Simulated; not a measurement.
Write the native input for the program that does the following.

| Quantity | Value |
| --- | --- |
| Task | single point |
| Functional | PBE |
| Potentials or basis | built-in PAW |
| Cutoff | 350 eV |
| Density cutoff | 1400 eV |
| k mesh | 4 × 6 × 6 |
| Occupations | fermi-dirac, width 0.05 eV |
| Spin | no spin polarisation |

Crystal: SiO2.

```
Si O
1.0
     8.27706    0.00000    0.00000
     0.00000    4.40434    2.48102
     0.00000   -4.40434    2.48102
Si O
4 8
Direct
  0.06267 0.65976 0.33133
  0.56267 0.33133 0.65976
  0.43733 0.65976 0.33133
  0.93733 0.33133 0.65976
  0.95668 0.96807 0.53467
  0.50000 0.39658 0.39658
  0.04332 0.53467 0.96807
  0.75000 0.42639 0.73877
  0.45668 0.53467 0.96807
  0.25000 0.73877 0.42639
  0.54332 0.96807 0.53467
  0.00000 0.39658 0.39658
```

The cell comes from a database or a generator and needn't be the stable form of this composition.

The input as run:

input.yaml

```yaml
crystal:
  lattice:
    - [8.27706003, 0.0, 0.0]
    - [0.0, 4.40433797, 2.4810154021]
    - [0.0, -4.40433797, 2.4810154021]
  atoms:
    - { symbol: Si, position: [0.06267094, 0.65976343, 0.33132652] }
    - { symbol: Si, position: [0.56267094, 0.33132652, 0.65976343] }
    - { symbol: Si, position: [0.43732906, 0.65976343, 0.33132652] }
    - { symbol: Si, position: [0.93732906, 0.33132652, 0.65976343] }
    - { symbol: O, position: [0.95668027, 0.96807212, 0.53467447] }
    - { symbol: O, position: [0.5, 0.39658322, 0.39658322] }
    - { symbol: O, position: [0.04331973, 0.53467447, 0.96807212] }
    - { symbol: O, position: [0.75, 0.42638748, 0.73876801] }
    - { symbol: O, position: [0.45668027, 0.53467447, 0.96807212] }
    - { symbol: O, position: [0.25, 0.73876801, 0.42638748] }
    - { symbol: O, position: [0.54331973, 0.96807212, 0.53467447] }
    - { symbol: O, position: [0.0, 0.39658322, 0.39658322] }
hamiltonian:
  xc: pbe
  pseudopotentials: { kind: paw }
kpoints:
  mp_grid: { grid: [4, 6, 6] }
scf:
  occupations: { method: fermi_dirac, width: 0.05 }
basis:
  ecutwfc: "350 eV"
output:
  forces: true
  stress: true
  eigenvalues: true
  write_density: true
  write_potential: true
  elf: true
  volumetric_format: npy
```

Potentials or basis: built-in PAW.

The run is started by

```bash
$ dft run input.yaml --threads 4 --pin off --max-ram 11264MiB --backend cpu --events-out ev --progress --plain --runs-dir out
```

Results of the run:

```json
{
  "Pressure": "4.4 GPa",
  "Largest force": "0.267 eV/Å",
  "Band gap on the k mesh": "5.79 eV, direct"
}
```

Caveat: the pressure holds a Pulay correction of +5.4 GPa for the finite cutoff; the cutoff lies under the one recommended for these potentials.

Wall time 7.3 s on 4 threads of Arm Neoverse V2 (shared host), peak memory 0.5 GiB.
